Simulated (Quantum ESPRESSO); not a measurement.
# ZrB (Fm-3m) in Quantum ESPRESSO: a series of runs

One crystal, ZrB, is run at these levels: PBE; tasks: phonons.

All numbers are computed with Quantum ESPRESSO 7.5; they aren't measurements. Logs are shortened: lines on timing, memory, paths and dates and some standing lists are left out, and cuts for length are marked.

## Step 1: The crystal as given

It takes space group Fm-3m (No. 225, cubic). The conventional cell has a = 4.650 Å, b = 4.650 Å, c = 4.650 Å, α = 90.00°, β = 90.00°, γ = 90.00°. Zr (site symmetry m-3m) is surrounded by 6 B at 2.33 Å. B (site symmetry m-3m) is surrounded by 6 Zr at 2.33 Å.

## Step 2: Phonons, PBE

pw.in

```
&CONTROL
  calculation = 'scf'
  prefix = 'pwscf'
  outdir = './tmp'
  pseudo_dir = './pseudo'
  tprnfor = .true.
  tstress = .true.
  disk_io = 'low'
/
&SYSTEM
  ibrav = 0
  nat = 2
  ntyp = 2
  ecutwfc = 45
  ecutrho = 360
  nbnd = 13
  occupations = 'smearing'
  smearing = 'mv'
  degauss = 0.01469973
/
&ELECTRONS
  conv_thr = 4d-10
  electron_maxstep = 120
  mixing_beta = 0.5
/
ATOMIC_SPECIES
Zr    91.2240 zr_pbe_v1.uspp.F.UPF
B     10.8100 b_pbe_v1.4.uspp.F.UPF
CELL_PARAMETERS angstrom
   0.0000000000    2.3250000000    2.3250000000
   2.3250000000    0.0000000000    2.3250000000
   2.3250000000    2.3250000000    0.0000000000
ATOMIC_POSITIONS angstrom
Zr     0.0000000000    0.0000000000    0.0000000000
B      2.3250000000    2.3250000000    2.3250000000
K_POINTS automatic
10 10 10 0 0 0
```

relax.in

```
&CONTROL
  calculation = 'vc-relax'
  prefix = 'pwscf'
  outdir = './tmp'
  pseudo_dir = './pseudo'
  tprnfor = .true.
  tstress = .true.
  disk_io = 'low'
  nstep = 40
  forc_conv_thr = 0.0001
  etot_conv_thr = 1d-06
/
&SYSTEM
  ibrav = 0
  nat = 2
  ntyp = 2
  ecutwfc = 45
  ecutrho = 360
  nbnd = 13
  occupations = 'smearing'
  smearing = 'mv'
  degauss = 0.01469973
/
&ELECTRONS
  conv_thr = 4d-10
  electron_maxstep = 120
  mixing_beta = 0.5
/
&IONS
  ion_dynamics = 'bfgs'
/
&CELL
  cell_dynamics = 'bfgs'
  press = 0
  press_conv_thr = 0.2
/
ATOMIC_SPECIES
Zr    91.2240 zr_pbe_v1.uspp.F.UPF
B     10.8100 b_pbe_v1.4.uspp.F.UPF
CELL_PARAMETERS angstrom
   0.0000000000    2.3250000000    2.3250000000
   2.3250000000    0.0000000000    2.3250000000
   2.3250000000    2.3250000000    0.0000000000
ATOMIC_POSITIONS angstrom
Zr     0.0000000000    0.0000000000    0.0000000000
B      2.3250000000    2.3250000000    2.3250000000
K_POINTS automatic
10 10 10 0 0 0
```

scf2.in

```
&CONTROL
  calculation = 'scf'
  prefix = 'pwscf'
  outdir = './tmp'
  pseudo_dir = './pseudo'
  tprnfor = .true.
  tstress = .true.
  disk_io = 'low'
/
&SYSTEM
  ibrav = 0
  nat = 2
  ntyp = 2
  ecutwfc = 45
  ecutrho = 360
  nbnd = 13
  occupations = 'smearing'
  smearing = 'mv'
  degauss = 0.01469973
/
&ELECTRONS
  conv_thr = 1d-13
  electron_maxstep = 120
  mixing_beta = 0.5
  startingpot = 'file'
  startingwfc = 'file'
/
ATOMIC_SPECIES
Zr    91.2240 zr_pbe_v1.uspp.F.UPF
B     10.8100 b_pbe_v1.4.uspp.F.UPF
CELL_PARAMETERS angstrom
   0.0000000000    2.4514201561    2.4514201561
   2.4514201561    0.0000000000    2.4514201561
   2.4514201561    2.4514201561    0.0000000000
ATOMIC_POSITIONS angstrom
Zr     0.0000000000    0.0000000000    0.0000000000
B      2.4514201561    2.4514201561    2.4514201561
K_POINTS automatic
10 10 10 0 0 0
```

ph.in

```
phonons of ZrB
&INPUTPH
  prefix = 'pwscf'
  outdir = './tmp'
  tr2_ph = 1d-18
  fildyn = 'dyn'
  niter_ph = 90
  alpha_mix(1) = 0.4
/
0.0000000000 0.0000000000 0.0000000000
```

dynmat.in

```
&INPUT
  fildyn = 'dyn'
  asr = 'crystal'
  filout = 'dynmat.disp'
  fileig = 'dynmat.eig'
/
```

Potentials or basis: GBRV 1.5 PBE.

Started as:

```
> OMP_NUM_THREADS=1 pw.x -in pw.in > pw.out
> OMP_NUM_THREADS=1 pw.x -in relax.in > relax.out
> OMP_NUM_THREADS=1 pw.x -in scf2.in > scf2.out
> OMP_NUM_THREADS=1 ph.x -in ph.in > ph.out
> OMP_NUM_THREADS=1 dynmat.x -in dynmat.in > dynmat.out
```

pw.out:

```text
This program is part of the open-source Quantum ESPRESSO suite
     for quantum simulation of materials; please cite
[... 9 lines left out ...]
     --------------------
     sticks:   dense  smooth     PW     G-vecs:    dense   smooth      PW
     Sum         955     475    151                19603     6879    1243

     Using Slab Decomposition

     bravais-lattice index     =            0
     lattice parameter (alat)  =       6.2135  a.u.
     unit-cell volume          =     169.6272 (a.u.)^3
     number of atoms/cell      =            2
     number of atomic types    =            2
     number of electrons       =        15.00
     number of Kohn-Sham states=           13
     kinetic-energy cutoff     =      45.0000  Ry
     charge density cutoff     =     360.0000  Ry
     scf convergence threshold =      4.0E-10
     mixing beta               =       0.5000
     number of iterations used =            8  plain     mixing
     Exchange-correlation=  SLA  PW   PBX  PBC
                           (   1   4   3   4   0   0   0)

     celldm(1)=   6.213507  celldm(2)=   0.000000  celldm(3)=   0.000000
     celldm(4)=   0.000000  celldm(5)=   0.000000  celldm(6)=   0.000000

     crystal axes: (cart. coord. in units of alat)
               a(1) = (   0.000000   0.707107   0.707107 )
               a(2) = (   0.707107   0.000000   0.707107 )
               a(3) = (   0.707107   0.707107   0.000000 )

     reciprocal axes: (cart. coord. in units 2 pi/alat)
               b(1) = ( -0.707107  0.707107  0.707107 )
               b(2) = (  0.707107 -0.707107  0.707107 )
               b(3) = (  0.707107  0.707107 -0.707107 )

     PseudoPot. # 1 for Zr read from file:
     zr_pbe_v1.uspp.F.UPF
     Pseudo is Ultrasoft + core correction, Zval = 12.0
     Generated by new atomic code, or converted to UPF format
     Using radial grid of  887 points,  6 beta functions with:
                l(1) =   0
                l(2) =   0
                l(3) =   1
                l(4) =   1
                l(5) =   2
                l(6) =   2
     Q(r) pseudized with  6 coefficients,  rinner =    1.200   1.200   1.200
                                                       1.200   1.200

     PseudoPot. # 2 for B  read from file:
     b_pbe_v1.4.uspp.F.UPF
     Pseudo is Ultrasoft + core correction, Zval =  3.0
     Generated by new atomic code, or converted to UPF format
     Using radial grid of  781 points,  4 beta functions with:
                l(1) =   0
                l(2) =   0
                l(3) =   1
                l(4) =   1
     Q(r) pseudized with  8 coefficients,  rinner =    1.100   1.100   1.100

     atomic species   valence    mass     pseudopotential
     Zr               12.00    91.22400     Zr( 1.00)
     B                 3.00    10.81000     B ( 1.00)

     48 Sym. Ops., with inversion, found

   Cartesian axes

     site n.     atom                  positions (alat units)
         1        Zr     tau(   1) = (   0.0000000   0.0000000   0.0000000  )
         2        B      tau(   2) = (   0.7071068   0.7071068   0.7071068  )

     number of k points=    47  Marzari-Vanderbilt smearing, width (Ry)=  0.0147
                       cart. coord. in units 2pi/alat
        k(    1) = (   0.0000000   0.0000000   0.0000000), wk =   0.0020000
        k(    2) = (   0.0707107   0.0707107  -0.0707107), wk =   0.0160000
        k(    3) = (   0.1414214   0.1414214  -0.1414214), wk =   0.0160000
        k(    4) = (   0.2121320   0.2121320  -0.2121320), wk =   0.0160000
        k(    5) = (   0.2828427   0.2828427  -0.2828427), wk =   0.0160000
        k(    6) = (  -0.3535534  -0.3535534   0.3535534), wk =   0.0080000
[... 39 lines left out ...]
        k(   46) = (  -0.0707107  -0.3535534   0.6363961), wk =   0.0480000
        k(   47) = (  -0.7071068   0.2828427   0.0000000), wk =   0.0240000

     Dense  grid:    19603 G-vectors     FFT dimensions: (  40,  40,  40)

     Smooth grid:     6879 G-vectors     FFT dimensions: (  27,  27,  27)

     Initial potential from superposition of free atoms

     starting charge      14.9976, renormalised to      15.0000

     negative rho (up, down):  5.888E-02 0.000E+00
     Starting wfcs are   17 randomized atomic wfcs

     Self-consistent Calculation

     iteration #  1     ecut=    45.00 Ry     beta= 0.50
     Davidson diagonalization with overlap
     ethr =  1.00E-02,  avg # of iterations =  2.8

     negative rho (up, down):  6.000E-02 0.000E+00

     total energy              =    -105.51878177 Ry
     estimated scf accuracy    <       0.18754705 Ry

     iteration #  2     ecut=    45.00 Ry     beta= 0.50
     Davidson diagonalization with overlap
     ethr =  1.25E-03,  avg # of iterations =  2.0
[... 51 lines left out ...]
     iteration #  8     ecut=    45.00 Ry     beta= 0.50
     Davidson diagonalization with overlap
     ethr =  4.22E-11,  avg # of iterations =  2.0

     negative rho (up, down):  6.123E-02 0.000E+00

     End of self-consistent calculation

          k = 0.0000 0.0000 0.0000 (   893 PWs)   bands (ev):

   -32.0905  -9.8364  -9.8364  -9.8364   6.3668  16.6187  16.6187  16.6187
    18.3956  18.3956  18.5012  18.5012  18.5012

          k = 0.0707 0.0707-0.0707 (   881 PWs)   bands (ev):

   -32.0792  -9.9344  -9.8455  -9.8455   6.6390  15.8479  16.3141  16.3141
    17.2907  17.2907  18.8771  20.4482  20.4482

          k = 0.1414 0.1414-0.1414 (   875 PWs)   bands (ev):
[... 131 lines left out ...]
   -31.9336 -10.6533 -10.1987 -10.1451   8.3884  13.5629  14.1023  16.4708
    17.1916  20.9448  21.6608  21.7536  25.6147

          k = 0.0000-0.5657 0.5657 (   862 PWs)   bands (ev):

   -31.9312 -10.5977 -10.3166 -10.1122   8.7546  13.2419  14.0901  15.4528
    17.5209  21.0465  21.8972  22.9228  24.9842

          k =-0.7071 0.0000 0.0000 (   846 PWs)   bands (ev):

   -31.9297 -10.6927 -10.1671 -10.1671   8.1997  13.5734  14.3869  17.2308
    17.2308  20.1697  21.6280  21.6280  25.3620

          k = 0.2828 0.1414 0.0000 (   864 PWs)   bands (ev):

   -32.0256 -10.2637  -9.9914  -9.8986   7.9314  13.4878  14.6414  15.1379
    17.0709  19.2739  20.6325  21.6126  24.7845

          k = 0.3536 0.2121-0.0707 (   867 PWs)   bands (ev):

   -31.9930 -10.4665 -10.0645  -9.9288   8.8088  12.6147  14.0070  14.4208
    17.8243  20.1688  21.1738  22.9992  26.1332

          k =-0.2828-0.4243 0.5657 (   867 PWs)   bands (ev):
[... 41 lines left out ...]
   -31.9336 -10.5794 -10.2966 -10.1316   8.8976  13.2866  13.8791  14.8779
    18.1547  21.0009  21.7425  22.8160  25.2985

          k = 0.0000-0.4243 0.5657 (   859 PWs)   bands (ev):

   -31.9351 -10.4735 -10.4383 -10.0870   9.3286  12.7357  13.8227  14.3779
    18.8694  20.2445  21.9105  23.9772  25.0060

          k =-0.7071 0.1414 0.0000 (   854 PWs)   bands (ev):

   -31.9297 -10.6445 -10.2194 -10.1713   8.4821  13.5453  14.2215  15.7104
    17.7790  21.4523  21.5315  21.6322  25.2345

          k =-0.1414-0.4243 0.7071 (   878 PWs)   bands (ev):

   -31.9399 -10.5368 -10.3165 -10.1013   9.2740  12.8508  13.6508  14.3776
    18.8640  20.5595  21.8589  22.9783  25.8042

          k =-0.0707-0.3536 0.6364 (   868 PWs)   bands (ev):

   -31.9336 -10.4937 -10.3893 -10.1312   9.3254  12.9448  13.7441  14.1788
    19.6414  19.8285  21.7093  23.6480  24.9919

          k =-0.7071 0.2828 0.0000 (   876 PWs)   bands (ev):

   -31.9297 -10.5163 -10.3540 -10.1780   9.0691  13.6097  13.8762  14.0006
    19.1182  20.5937  21.6390  22.8486  24.8972

     the Fermi energy is    14.6691 ev

!    total energy              =    -105.57306816 Ry
     estimated scf accuracy    <          3.3E-11 Ry
     smearing contrib. (-TS)   =       0.00051670 Ry
     internal energy E=F+TS    =    -105.57358486 Ry

     The total energy is F=E-TS. E is the sum of the following terms:
     one-electron contribution =      -8.24081441 Ry
     hartree contribution      =      12.38941806 Ry
     xc contribution           =     -20.96327614 Ry
     ewald contribution        =     -88.75891237 Ry

     convergence has been achieved in   8 iterations

     negative rho (up, down):  6.123E-02 0.000E+00

     Forces acting on atoms (cartesian axes, Ry/au):

     atom    1 type  1   force =     0.00000000    0.00000000    0.00000000
     atom    2 type  2   force =    -0.00000000    0.00000000    0.00000000

     Total force =     0.000000     Total SCF correction =     0.000000

     Computing stress (Cartesian axis) and pressure

     negative rho (up, down):  6.123E-02 0.000E+00
          total   stress  (Ry/bohr**3)                   (kbar)     P=      344.06
   0.00233888   0.00000000   0.00000000          344.06        0.00        0.00
   0.00000000   0.00233888   0.00000000            0.00      344.06        0.00
   0.00000000   0.00000000   0.00233888            0.00        0.00      344.06

=------------------------------------------------------------------------------=
   JOB DONE.
=------------------------------------------------------------------------------=
```

relax.out:

```text
This program is part of the open-source Quantum ESPRESSO suite
     for quantum simulation of materials; please cite
[... 9 lines left out ...]
     --------------------
     sticks:   dense  smooth     PW     G-vecs:    dense   smooth      PW
     Sum         955     475    151                19603     6879    1243
[... 2406 lines left out ...]
  -0.00000000   0.00000000   0.00000000           -0.00        0.00        0.00
   0.00000000  -0.00000000   0.00000000            0.00       -0.00        0.00
   0.00000000   0.00000000  -0.00000000            0.00        0.00       -0.00

=------------------------------------------------------------------------------=
   JOB DONE.
=------------------------------------------------------------------------------=
```

scf2.out:

```text
This program is part of the open-source Quantum ESPRESSO suite
     for quantum simulation of materials; please cite
[... 9 lines left out ...]
     --------------------
     sticks:   dense  smooth     PW     G-vecs:    dense   smooth      PW
     Sum        1069     517    163                22995     7991    1459
[... 424 lines left out ...]
  -0.00000000   0.00000000   0.00000000           -0.00        0.00        0.00
   0.00000000  -0.00000000   0.00000000            0.00       -0.00        0.00
   0.00000000   0.00000000  -0.00000000            0.00        0.00       -0.00

=------------------------------------------------------------------------------=
   JOB DONE.
=------------------------------------------------------------------------------=
```

It took 3 min on 1 thread of Arm Neoverse V2, shared host; peak memory 0.13 GiB.

Results:

- Free energy: -1436.8036 eV
- Relaxed volume: 14.73 Å³/atom
- Relaxed cell: a = 3.467 Å, b = 3.467 Å, c = 3.467 Å, α = 60.00°, β = 60.00°, γ = 60.00°
- Space group after relaxing (to 0.05 Å): Fm-3m (No. 225)
- Pressure after relaxing: 0.0 GPa
- Band gap on the k mesh: none (metal or under the smearing width)
- Highest phonon frequency at Γ: 423 cm⁻¹

Step by step:
```tsv
step	energy change (eV)	largest force (eV/Å)	pressure (GPa)	volume (Å³)
1	0.0000	0.0000	34.41	25.14
2	-0.4064	0.0000	-1.81	29.81
3	-0.4083	0.0000	-0.38	29.53
4	-0.4084	0.0000	0.01	29.46
5	-0.4084	0.0000	0.00	29.46
```

Final structure:
```
Zr B
1.0
     0.00000    2.45142    2.45142
     2.45142    0.00000    2.45142
     2.45142    2.45142    0.00000
Zr B
1 1
Direct
  0.00000 0.00000 0.00000
  0.50000 0.50000 0.50000
```

Phonon frequencies in cm⁻¹ (negative: imaginary):
| q point | frequencies |
| --- | --- |
| (0.000, 0.000, 0.000) | -5 -5 -5 423 423 423 |

Optical modes at Γ, degenerate ones joined:
| cm⁻¹ | components | symmetry | active in |
| --- | --- | --- | --- |
| 423 | 3 | T1u | IR |

Caveat: the volume moved by over 15 % at a fixed basis, so the end points are rough.

(Part 1 of 2 ends here.)
